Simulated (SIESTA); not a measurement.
SiRu:

```
CELL_PARAMETERS angstrom
2.91612 0.00000 0.00000
0.00000 2.91612 0.00000
0.00000 0.00000 2.91612
ATOMIC_POSITIONS crystal
Ru 0.00000 0.00000 0.00000
Si 0.50000 0.50000 0.50000
```

The cell comes from a database or a generator and needn't be the stable form of this composition.

Base run:

```yaml
Program: SIESTA 5.4.2
Functional: BLYP
Potentials_or_basis: PseudoDojo 0.4 standard (PBE files)
Basis: DZP (energy shift 0.003 Ry; two zetas on semicore shells)
Grid_cutoff: 800 Ry
Energy_shift: 0.003 Ry
k_mesh: 9 × 9 × 9
Occupations: fermi-dirac, width 0.05 eV
Spin: no spin polarisation
```

Its results: band gap on the k mesh none (metal or under the smearing width); pressure 21.0 GPa.

Task: After a change of settings the same cell gave: band gap on the k mesh none (metal or under the smearing width); pressure 4.5 GPa. Which change was it?
A. functional from BLYP to vdW-DF-cx
B. functional from BLYP to PBEsol; potentials or basis from PseudoDojo 0.4 standard (PBE files) to PseudoDojo 0.4 standard (PBEsol files)
C. functional from BLYP to AM05; potentials or basis from PseudoDojo 0.4 standard (PBE files) to PseudoDojo 0.4 standard (PBEsol files)

Result: A.

Caveats: the potentials were made for another functional, which shifts forces and pressure; the basis of atomic orbitals isn't converged, which shifts pressures, moduli and gaps.

Wall-clock times with 2 atoms in the input: PBEsol single point, 75 s; BLYP band structure, 88 s; AM05 band structure, 89 s; vdW-DF-cx band structure, 1.8 min. They ran on one thread of AMD EPYC 7R43 (Zen 3) or Arm Neoverse V2. Launch command of the longest: `siesta < SiRu.fdf > SiRu.out 2>&1`. This isn't a like-for-like benchmark. The hosts were shared with other jobs.
